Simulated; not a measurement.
## Gd on a Bi site in LuBi2ClO4, calculated

All numbers are calculated (PBE+U (Gd 6 eV), collinear spin, no spin-orbit coupling; PAW set soft_2, 420 eV, k-mesh 2×2×2 shifted by half a step), not measured. The host itself was relaxed with PBE.

The relaxed host crystal (Kohn–Sham gap 1.29 eV over the whole zone):

```
CELL_PARAMETERS angstrom
3.86940 0.00000 0.00000
0.00000 3.86940 0.00000
0.00000 0.00000 9.06521
ATOMIC_POSITIONS crystal
Lu 0.00000 0.00000 0.00000
Bi 0.50000 0.50000 0.72506
Bi 0.50000 0.50000 0.27494
Cl 0.00000 0.00000 0.50000
O 0.50000 0.00000 0.85044
O 0.00000 0.50000 0.85044
O 0.50000 0.00000 0.14956
O 0.00000 0.50000 0.14956
```

Supercell of 32 atoms, rows of the matrix [[0,-2,0],[-2,0,0],[0,0,-1]] times the cell vectors; Gd on a Bi site at (0.500, 0.500, 0.725) in fractions of the cell above. Atoms are relaxed at the host's cell; charged cells sit in a uniform background. The cell loses 1 of its 8 Bi, so this is a heavily doped crystal.

Distances from the Gd atom (Å), by shell of the perfect crystal:

```csv
shell,perfect crystal,charge 0,charge -1
4 O,2.24,2.27,2.27
4 Cl,3.41,3.17,3.13
4 Lu,3.70,3.68,3.67
```

| charge | moment of the cell (μB) | moment on Gd (μB) | 4f electrons on Gd | gap of the cell on the mesh (eV) | carriers |
| --- | --- | --- | --- | --- | --- |
| 0 | 7.00 | 6.85 | 7.1 | 2.85 | none in the bands |
| -1 | 8.00 | 6.85 | 7.1 | 0.22 | in a band of the host or near its edge |

On this mesh the host's own supercell has a gap of 2.77 eV.

Q: What do these numbers say about the valence and the carriers?

A: The moment on Gd matches Gd3+ (4f7) at charge 0. At charge -1 the moment on Gd stays as at 0, so the added electron isn't in its 4f shell. At charge -1 a carrier lies in a band of the host or at its edge (levels aligned by the semicore states), so it isn't shown to be bound to the defect (semilocal functionals spread carriers too far and can miss a bound one), and no level is taken from that state.

Q: Which charge does the defect take as the Fermi level crosses the gap?

A: No transition between neighbouring charges can be given. Lowest charge for a Fermi level at the valence band top: 0, at mid gap: 0, at the conduction band bottom: 0 (among the charges 0, -1).

No formation energy is given, since the elements' reference energies were found without the U used here.

Caveats: open f or d shells may hold a state above the lowest; semilocal functionals make gaps too small, which shifts levels too; small supercell, so energies and levels can be off by tenths of an eV; the atoms kept the symmetry of the start, so a distorted state could lie lower.

Gd substitutes isovalently for Bi³⁺: its half-filled 4f shell is hard to oxidise or reduce, so it should act as a local spin rather than a dopant supplying carriers. The extra electron instead enters host-like states, probably of largely Bi 6p character, with its spin parallel to the 4f moment in the state computed.

The main structural response is on the halide side. Gd–Cl shortens from 3.41 to 3.17 Å, though it remains a long, weak contact, while Gd–O lengthens slightly. Smaller ionic size alone would not give this pattern. More likely, losing the Bi 6s² lone pair removes repulsion towards chloride as well as the covalent Bi–O bonding. Gd–Lu hardly changes, which suggests that the chlorides move towards Gd more than Gd moves towards them.

The difference between the host gaps of 2.77 and 1.29 eV points to dispersive band edges missed by the supercell mesh, so the 2.85 eV value with Gd is no evidence that substitution widens the optical gap.

Timing: 6 of the runs behind this took 5 s to 1.9 min of wall time each (median 55 s), on 8 threads of Intel Xeon at 2.7 GHz. Of these: PBE single point (32 atoms), 5 s; PBE cell relaxation (8 atoms), 35 s; PBE+U relaxation (2 runs, 32 atoms), 76 to 78 s each; PBE phonon run, 1.9 min. Launch command: `dft run input.yaml --threads 8 --pin off --max-ram 14336MiB --backend cpu --events-out ev --progress --plain --runs-dir out`. Each time covers all that its run computed. The machines were shared, and the program was a development build.
